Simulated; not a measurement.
Space group P3m1 (No. 156). a = 3.687 Å, b = 3.687 Å, c = 5.886 Å, α = 90.00°, β = 90.00°, γ = 120.00°
```
atom site symmetry x y z
  Zr    1c       3m.  0.6667  0.3333  0.0136
  Se    1b       3m.  0.3333  0.6667  0.7339
   S    1a       3m.  0.0000  0.0000  0.2525
```

Equation of state of this ZrSeS structure (not necessarily the ground state), with shape and atoms relaxed at each volume where symmetry leaves them free. Computed with DFT PBE+D3(BJ), scalar-relativistic, plane waves, PAW.

Plane waves to 420 eV, a k mesh through Γ of 12×12×6 on the computed 3-atom cell and Gaussian smearing (0.02 eV); no spin polarisation.

| V (Å³/atom) | E − E(largest V) (meV/atom) | P (GPa) | gap on mesh (eV) |
| --- | --- | --- | --- |
| 20.322 | 34.24 | 6.89 | 0.00 |
| 21.015 | 9.60 | 4.58 | 0.00 |
| 21.708 | -5.91 | 2.68 | 0.11 |
| 22.401 | -14.01 | 1.15 | 0.28 |
| 23.094 | -16.31 | -0.02 | 0.42 |
| 23.787 | -14.34 | -0.85 | 0.48 |
| 24.479 | -9.38 | -1.40 | 0.53 |
| 25.403 | 0.00 | -1.80 | 0.59 |

Question: Fit a third-order Birch–Murnaghan equation to E(V).

Answer: V0 = 23.10 Å³/atom, B0 = 32 GPa, B0' = 9.2. B0' is unusual or poorly fixed by this range.

Timing: 8 of the runs behind this (inputs of 3 atoms) took 20 s to 2.3 min of wall time each (median 1.7 min), on one thread of Intel Xeon Platinum 8488C (Sapphire Rapids), where recorded. Some hosts were shared with other jobs. The program was a development build.
